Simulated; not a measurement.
The system is MnGaGe.

```
Ge Ga Mn
1.0
     3.94596    0.00000    0.00000
     0.00000    3.94596    0.00000
     0.00000    0.00000    5.91088
Ge Ga Mn
2 2 2
Cartesian
  1.9730 0.0000 4.2502
  0.0000 1.9730 1.6606
  1.9730 0.0000 1.7510
  0.0000 1.9730 4.1599
  1.9730 1.9730 0.0000
  0.0000 0.0000 0.0000
```

The cell is a database's computed one.

```yaml
Program: an electronic-structure code
Task: relaxation of cell and atoms
Functional: PBEsol
Dispersion: D3(BJ)-ATM
Potentials_or_basis: built-in PAW
Cutoff: "420 eV (not typed: the program's choice for these potentials)"
k_mesh: 7 × 7 × 5
Occupations: fermi-dirac, width 0.05 eV
Spin: collinear spin, ferromagnetic start
Starting_moments: "[0.0, 0.0, 0.0, 0.0, 4.0, 4.0] μB"
```

At the start: volume 15.34 Å³/atom.

**Question.** How do energy, volume and symmetry change on relaxing?

**Answer.** It ends after 6 steps and the volume is 14.06 Å³/atom (-8.3 %); space group P4/nmm (No. 129, to 0.05 Å); moment 3.36 μB per cell.

The path:
```
step  energy change (eV)  largest force (eV/Å)  volume (Å³)
   1              0.0000                0.3095        92.04
   2             -0.2357                0.3754        85.12
   3             -0.2640                0.1361        83.74
   4             -0.2677                0.0062        84.48
   5             -0.2678                0.0011        84.38
   6             -0.2656                0.0010        84.38
```

Final structure:
```yaml
crystal:
  lattice:
    - [3.84477, 0.00000, 0.00000]
    - [0.00000, 3.84477, 0.00000]
    - [0.00000, 0.00000, 5.70820]
  atoms:
    - { symbol: Ge, position: [0.50000, 0.00000, 0.72323] }
    - { symbol: Ge, position: [0.00000, 0.50000, 0.27677] }
    - { symbol: Ga, position: [0.50000, 0.00000, 0.29339] }
    - { symbol: Ga, position: [0.00000, 0.50000, 0.70661] }
    - { symbol: Mn, position: [0.50000, 0.50000, 0.00000] }
    - { symbol: Mn, position: [0.00000, 0.00000, 0.00000] }
```

Caveat: the plane-wave basis is chosen anew once the cell has moved, so the energies of steps on either side of that aren't comparable; pairwise dispersion overbinds metals, which lowers pressure and volume; the PAW data sets come from PBE, with cores solved anew for the run's functional, which leaves a small shift of forces and pressure.

Run time: the run behind this (6 atoms in its input) took 60 s of wall time on 2 threads of Intel Xeon Platinum 8488C (Sapphire Rapids), with a peak memory of 0.66 GiB. The command was `dft run input.yaml --threads 2 --pin off --max-ram 5632MiB --backend cpu --events-out ev --progress --plain --runs-dir out`. The host was shared with other jobs. The program was a development build.
